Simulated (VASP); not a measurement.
Crystal: SnAs.

```xyz
2
Lattice="0.0000 2.8405 2.8405 2.8405 0.0000 2.8405 2.8405 2.8405 0.0000" Properties=species:S:1:pos:R:3 pbc="T T T"
Sn    0.0000    0.0000    0.0000
As    2.8405    2.8405    2.8405
```

- Program: VASP 6.6.1
- Task: relaxation of cell and atoms
- Functional: PBEsol
- Potentials or basis: VASP PAW PBE potentials, release 64 (Sn_d, As)
- Cutoff: 600 eV
- k mesh: 10 × 10 × 10
- Occupations: gaussian, width 0.03 eV
- Spin: no spin polarisation

At the start: pressure 1.5 GPa; volume 22.92 Å³/atom.

Task: How do energy, volume and symmetry change on relaxing?

Result: Over 3 steps the energy falls by 2.0 meV/atom and the volume is 23.37 Å³/atom (+2.0 %); space group Fm-3m (No. 225, to 0.05 Å).

Step by step:
```tsv
step	energy change (eV)	largest force (eV/Å)	pressure (GPa)	volume (Å³)
1	0.0000	0.0000	1.48	45.84
2	-0.0027	0.0000	-0.79	47.26
3	-0.0041	0.0000	-0.02	46.73
```

Final structure:
```cif
data_structure
_symmetry_space_group_name_H-M 'P 1'
_symmetry_Int_Tables_number 1
_cell_length_a 4.0431
_cell_length_b 4.0431
_cell_length_c 4.0431
_cell_angle_alpha 60.000
_cell_angle_beta 60.000
_cell_angle_gamma 60.000
_cell_volume 46.73
loop_
_atom_site_label
_atom_site_type_symbol
_atom_site_fract_x
_atom_site_fract_y
_atom_site_fract_z
_atom_site_occupancy
Sn1 Sn 0.00000 0.00000 0.00000 1
As1 As 0.50000 0.50000 0.50000 1
```

Caveat: the PAW data sets were made with another functional, which shifts forces and pressure a little.

Time and hardware: the PBEsol cell relaxation behind this (2 atoms in its input) needed 36 s of wall time on one MPI rank of AMD EPYC 9R45 (Zen 5). Launch command: `mpirun -np 1 vasp_std > vasp.out`. The host was shared with other jobs.
